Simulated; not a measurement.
Crystal: MnAu.

```
Au Mn
1.0
     3.18872    0.00000    0.00000
     0.00000    3.18872    0.00000
     0.00000    0.00000    3.30986
Au Mn
1 1
Direct
  0.00000 0.00000 0.00000
  0.50000 0.50000 0.50000
```

The cell comes from a database or a generator and needn't be the stable form of this composition.

| Quantity | Value |
| --- | --- |
| Program | unnamed code |
| Task | single point |
| Functional | PBEsol |
| Potentials or basis | all-electron LAPW, scalar-relativistic |
| Cutoff | 248 eV (chosen from the basis error) |
| Basis error allowed | 0.001 eV/atom |
| k mesh | 8 × 8 × 8 |
| Occupations | fermi-dirac, width 0.05 eV |
| Spin | collinear spin, ferromagnetic start |
| Starting moments | [0.0, 4.0] μB |

On this cell: pressure -7.8 GPa; largest force under 0.003 eV/Å; net moment 4.11 μB per cell; site moments Au +0.07; Mn +3.99 μB; band gap on the k mesh none (metal or under the smearing width).

The same run follows on a disturbed copy (atoms moved at random, drawn with an rms of 0.05 Å):

```xyz
2
Lattice="3.1887 0.0000 0.0000 0.0000 3.1887 0.0000 0.0000 0.0000 3.3099" Properties=species:S:1:pos:R:3 pbc="T T T"
Au   -0.0587   -0.0205    0.0332
Mn    1.5909    1.5994    1.6663
```

What does the disturbed cell give?

The energy (extrapolated to zero smearing) moves by +3.5 meV/atom; pressure -7.6 GPa; largest force 0.217 eV/Å; net moment 4.11 μB per cell; site moments Au +0.07; Mn +3.98 μB; band gap on the k mesh none (metal or under the smearing width).

Forces on the atoms (eV/Å):
```
Au   0.183  0.086 -0.079
Mn  -0.183 -0.086  0.079
```

Stress tensor (GPa, compression positive):
```
-7.49  0.10 -0.09
 0.10 -7.42 -0.04
-0.09 -0.04 -7.98
```

Of two timed runs behind this (PBEsol single point; inputs of 2 atoms), the shorter took 28 s of wall time and the longer 2.8 min, on 2 threads of Arm Neoverse V2. Launch command: `dft run input.yaml --threads 2 --pin off --max-ram 6144MiB --backend cpu --events-out ev --progress --plain --runs-dir out`. The hosts were shared with other jobs. The program was a development build.
